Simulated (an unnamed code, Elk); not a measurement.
## Spin–orbit splittings in MgPd

```xyz
2
Lattice="3.1600 0.0000 0.0000 0.0000 3.1600 0.0000 0.0000 0.0000 3.1600" Properties=species:S:1:pos:R:3 pbc="T T T"
Mg    0.0000    0.0000    0.0000
Pd    1.5800    1.5800    1.5800
```

Atoms are numbered in the order listed.

The cell is COD entry 1538006, as deposited and not checked against the literature; nothing was relaxed.

Spin polarisation is left out, and whether a magnetic state lies lower isn't shown here.

Methods: DFT, PBE, all-electron APW+lo, Dirac cores, scalar-relativistic bands (Elk 11.2.3 with local patches); DFT, PBE, all-electron APW+lo, Dirac cores, scalar-relativistic bands with second-variational spin-orbit coupling (Elk 11.2.3 with local patches).

Sampling and basis: a Γ-centred 10×10×10 k mesh, Fermi–Dirac smearing of 0.0816 eV, R·Kmax = 8 on the mean sphere radius, lmax = 10, no spin polarisation; local orbitals for empty d or f shells were added to the species files; the unnamed code's LAPW agrees with Elk's plain run of this crystal in finding no gap (where the two part, Elk's levels and gaps are left out).

Levels between -6 and 4 eV, each run counted from its own valence-band top where it has a gap, else its Fermi level. Scalar levels are listed once for both spins; with the coupling every spinor state is counted. Levels near the edges of the range can cross them.

Question: At Γ (0.000, 0.000, 0.000) the scalar-relativistic levels are -4.02 (×2), -2.04 (×3). What are they with spin–orbit coupling?

Answer: -4.05 (×4), -2.13 (×4), -1.85 (×2).

Question: At R (0.500, 0.500, 0.500) the scalar-relativistic levels are -4.20 (×3), -1.29 (×2), 3.46 (×3). What are they with spin–orbit coupling?

Answer: -4.29 (×4), -4.08 (×2), -1.29 (×4), 3.18 (×2), 3.60 (×4).

Question: At X (0.000, 0.500, 0.000) the scalar-relativistic levels are -4.95, -3.65, -3.41, -2.80 (×2), -1.94, -0.27. What are they with spin–orbit coupling?

Answer: -4.96 (×2), -3.70 (×2), -3.41 (×2), -2.91 (×2), -2.72 (×2), -1.91 (×2), -0.26 (×2).

Wall-clock times with 2 atoms in the input: unnamed code, 14 s on one thread (processor not recorded). The times give a sense of scale. Some hosts were shared with other jobs. The unnamed code was a development build.
